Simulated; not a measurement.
Charge transition levels of the Cr on the Li site in LiBr, term by term

Level of theory: DFT PBE, scalar-relativistic, plane waves, PAW. (420 eV cutoff, 2×2×2 k-mesh, shifted by half a step, Gaussian smearing of 0.01 eV, collinear spin)

Host crystal, relaxed:

```xyz
2
Lattice="0.0000 2.7544 2.7544 2.7544 0.0000 2.7544 2.7544 2.7544 0.0000" Properties=species:S:1:pos:R:3 pbc="T T T"
Li    0.0000    0.0000    0.0000
Br    2.7544    2.7544    2.7544
```

The Cr on the Li site was set at (0.000, 0.000, 0.000) of the host cell, in a supercell of 32 sites (669 Å³), relaxed at fixed cell in each charge q. The host's Kohn–Sham gap is 4.91 eV and its static dielectric constant 17.6 (mean). For each charge: the supercell's free energy over the neutral one with q electrons exchanged at the valence band top, F(q) − F(0) + qE_v; the image-charge term; and the term that aligns the potential far from the defect with the host's.

| q | F(q) − F(0) + qE_v (eV) | image charge (eV) | alignment (eV) |
| --- | --- | --- | --- |
| +1 | -3.151 | 0.135 | 0.265 |
| 0 | 0.000 | 0.000 | 0.000 |
| -1 | 5.329 | 0.135 | -0.400 |

Add the terms and find the levels between neighbouring charges, ε(q/q′) = [A(q′) − A(q)]/(q − q′), with and without the two corrections.

A(q): -2.751 eV for +1, 0.000 eV for 0, 5.064 eV for -1.
```tsv
level	corrected (eV over E_v)	uncorrected (eV)
(+1/0)	2.75	3.15
(0/-1)	5.06	5.33
```

As a check, a point charge in a simple cubic cell of this volume has q²αe²/(2εL) = 0.133 q² eV (e² = 14.40 eV Å, α = 2.837, L = 8.74 Å); the shape of the real cell can change it somewhat. The term grows as q², so it pushes donor levels down and acceptor levels up. The program doubts the alignment for q = +1, -1, so levels beside it are uncertain by about that term.

Which of these charges is lowest with the Fermi level at the valence band top, at mid-gap and at the conduction band bottom?

The line A(q) + qE_F that lies lowest gives the charge: +1 at E_F = 0.00 eV, +1 at E_F = 2.46 eV, 0 at E_F = 4.91 eV. (0/-1) falls outside this Kohn–Sham gap, so the change of charge isn't reached within it; the real gap is usually wider and may hold a localised level, while a level that comes from a carrier in the host's bands only marks the band edge and moves with it. In charge +1 the cell has partly filled levels, from a carrier spread over the host's bands, a defect level that the small cell broadens into a band, or a degenerate defect level that the symmetric start can't split, so the levels beside it are doubtful. Charges beyond those computed could lie lower near the band edges.

The neutral defect forms at 3.70 eV with atoms taken from and returned to the elements. What are the formation energies at those three Fermi levels, and what share of sites would hold the defect at 1200 K with E_F at mid-gap, if the host still stood at that temperature?

E_f = E_f(0) + A(q) + qE_F = 0.95, 3.41, 3.70 eV. In the dilute limit the share is exp(−E_f/k_BT) = exp(−3.405/0.1034) = 5.0×10⁻¹⁵, leaving out degeneracy and vibrational entropy. Both elements stand at their elemental potentials, a limit that the host or competing compounds often put out of reach. The small cell and the narrow Kohn–Sham gap leave errors of tenths of an eV or more, which change the share by orders of magnitude.

Cost: 7 of the runs behind this took 3.3 to 64 s of wall time each (median 17 s), on 1 to 4 threads of Arm Neoverse V1 or Arm Neoverse V2 (where recorded). For example: PBE single point, 4.2 s on 4 threads; PBE relaxation (3 runs), 46 to 64 s each on 4 threads. Launch command of the longest: `dft run input.yaml --threads 4 --pin off --max-ram 6144MiB --backend cpu --events-out ev --progress --plain --runs-dir out`. The times give a sense of scale, and aren't a controlled comparison. Some machines were shared, and the program was a development build.
